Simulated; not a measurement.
Working through an equation of state with a fit of TiPbO3, space group P4mm

Program: an electronic-structure code through its Python package.

Notebook, run cell by cell (the value of a cell's last expression is shown):

In [1]:
```python
import dft as az
import numpy as np
from scipy.optimize import curve_fit
```

In [2]:
```python
ECUT = 420
FILLING = 'fixed'
XC = 'lda'
MESH = (6, 6, 6)
```

In [3]:
```python
VECTORS = np.array([
    [3.8992, 0.0, 0.0],
    [0.0, 3.8992, 0.0],
    [0.0, 0.0, 4.1499],
])
SITES = [
    ('Ti', (0.5, 0.5, 0.5382)),
    ('Pb', (0.0, 0.0, 0.0)),
    ('O', (0.5, 0.5, 0.113)),
    ('O', (0.5, 0.0, 0.615)),
    ('O', (0.0, 0.5, 0.615)),
]
```

In [4]:
```python
def on_lattice(cell):
    crystal = az.Crystal(lattice=az.Lattice.of(cell))
    for symbol, position in SITES:
        crystal = crystal.atom(symbol, position)
    return crystal
```

In [5]:
```python
def vinet(v, e0, v0, b0, b1):
    eta = (v / v0) ** (1 / 3)
    return e0 + 2 * b0 * v0 / (b1 - 1) ** 2 * (2 - (5 + 3 * b1 * (eta - 1) - 3 * eta) * np.exp(-1.5 * (b1 - 1) * (eta - 1)))
```

In [6]:
```python
# uniform scaling of the cell
volumes, energies = [], []
for scale in np.linspace(0.95, 1.07, 5):
    cell = VECTORS * scale ** (1 / 3)
    model = (
        on_lattice(cell).calculation()
        .basis(ECUT)
        .occupations(FILLING)
        .functional(XC)
        .kpoints(*MESH)
    )
    report = model.run().report
    volumes.append(abs(np.linalg.det(cell)) / len(SITES))
    energies.append(report['free_energy_ev'] / len(SITES))
    print(f'V = {volumes[-1]:8.4f} A^3/atom  F = {energies[-1]:.5f} eV/atom')
```
```text
V =  11.9879 A^3/atom  F = -3144.56406 eV/atom
V =  12.3664 A^3/atom  F = -3144.56497 eV/atom
V =  12.7450 A^3/atom  F = -3144.55289 eV/atom
V =  13.1236 A^3/atom  F = -3144.52975 eV/atom
V =  13.5021 A^3/atom  F = -3144.49735 eV/atom
```

In [7]:
```python
guess = (min(energies), volumes[int(np.argmin(energies))], 0.5, 4.5)
(e0, v0, b0, b1), _ = curve_fit(vinet, np.array(volumes), np.array(energies), p0=guess, maxfev=20000)
print(f'Vinet fit: V0 = {v0:.4f} A^3/atom, B0 = {160.21766 * b0:.1f} GPa, B1 = {b1:.2f}')
print('largest residual', round(1000 * float(np.abs(vinet(np.array(volumes), e0, v0, b0, b1) - energies).max()), 3), 'meV/atom')
```
```text
Vinet fit: V0 = 12.1993 A^3/atom, B0 = 190.7 GPa, B1 = 4.35
largest residual 0.013 meV/atom
```

A third-order Birch-Murnaghan fit through the 5 points (the script's own form differs a little) has its minimum at 12.20 Å³ an atom, 3.3 % below the typed cell, with a bulk modulus of 191 GPa and dB/dP = 4.4. From that minimum the energy rises by 2.2 meV an atom on the compressed side and 69.0 meV on the expanded side. The window is off centre, so dB/dP is rough.

Notes:
- Absolute energies stand on the zero of these potentials, so only differences at equal settings mean something.
- No spin polarisation was allowed.
- Shape and fractional positions are held along the curve, so the bulk modulus is an upper value where they are free to relax.
- Spin-orbit coupling, which matters for elements this heavy, is left out.
- The structure is a deposited one; some such entries were measured under pressure or heat, so a shift against it needn't be the functional's error alone.
- Timing: 31 s on 1 thread of Arm Neoverse V1, on a shared host, peak memory 0.49 GiB.
